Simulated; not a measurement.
## As2O3 with an O vacancy: which input changes reach the field gradients?

Cell: a cell of As2O3 (space group Fd-3m) built from a COD entry, with all atoms left at the host's positions.

```
CELL_PARAMETERS angstrom
0.00000 5.53672 5.53672
5.53672 0.00000 5.53672
5.53672 5.53672 0.00000
ATOMIC_POSITIONS crystal
As 0.39721 0.39721 0.39721
As 0.44163 0.85279 0.85279
As 0.39721 0.39721 0.80837
As 0.85279 0.44163 0.85279
As 0.80837 0.39721 0.39721
As 0.85279 0.85279 0.85279
As 0.39721 0.80837 0.39721
As 0.85279 0.85279 0.44163
O 0.32740 0.67260 0.32740
O 0.57740 0.92260 0.92260
O 0.67260 0.32740 0.67260
O 0.57740 0.92260 0.57740
O 0.32740 0.32740 0.67260
O 0.92260 0.57740 0.92260
O 0.67260 0.67260 0.32740
O 0.32740 0.67260 0.67260
O 0.57740 0.57740 0.92260
O 0.67260 0.32740 0.32740
O 0.92260 0.92260 0.57740
```

Atom numbers follow the list; atoms alike are taken as one site, whose name carries the number of the first.

Reference run. Level of theory: DFT, PBE, plane waves and PAW, scalar-relativistic, collinear spin, 420 eV cutoff, Γ-centred 3×3×3 k-points, Fermi–Dirac smearing 0.01 eV. Start moments as typed (μB): 0 0 0 0.5 0 0 0 0.5 0 0 0 0 0 0 0 0 0 0 0 by atom.

It gives V_zz (10²¹ V/m²) As3 -28.2 (η 0.01), O18 12.40 (η 0.62), among others. Each of these runs changes the input as listed (caps on SCF iterations aside):

A. kpoints.mp_grid.grid: [3, 3, 3] → [2, 2, 2]
B. scf.occupations: {method: fermi_dirac, width: 0.01} → {method: gaussian, width: 2.0}

Task: Which of these changes matter for the gradients?

Result: 

```csv
run,As3 V_zz (η),O18 V_zz (η),"largest change of a gradient tensor, all atoms",note
A,-28.2 (0.01),12.37 (0.63),0.22,converged; mesh coarser than the reference's
B,-25.4 (0.02),12.23 (0.60),4.56,converged
```

Run B moves them most, on As4 (V_zz from 22.2 to 19.63). Run B holds a smearing of electronvolts, so its numbers aren't properties of the crystal.

On the reference run: The defect repeats with the cell of 19 atoms, so it feels its images: sites between two images don't show the values beside a lone defect, and zeros or small values of η there can come from the images' arrangement. As and O carry a gradient in the pure host already, so the values there aren't the defect's effect alone. The cell keeps the host's lattice, where the PBE pressure is 6 GPa. The start moments die out, and the run ends without spin. The neighbours have not yet relaxed around the defect (largest force 1.8 eV/Å), so a real crystal will differ.

Time and hardware: 3 timed runs behind this (inputs of 19 atoms) took 46 s to 3.2 min of wall time each, on one thread of Intel Xeon Platinum 8259CL (Skylake/Cascade Lake). Launch command: `dft run input.yaml --threads 1 --pin off --max-ram 3072MiB --backend cpu --events-out ev --progress --plain --runs-dir out`. The machines were shared with other jobs. The program was a development build.
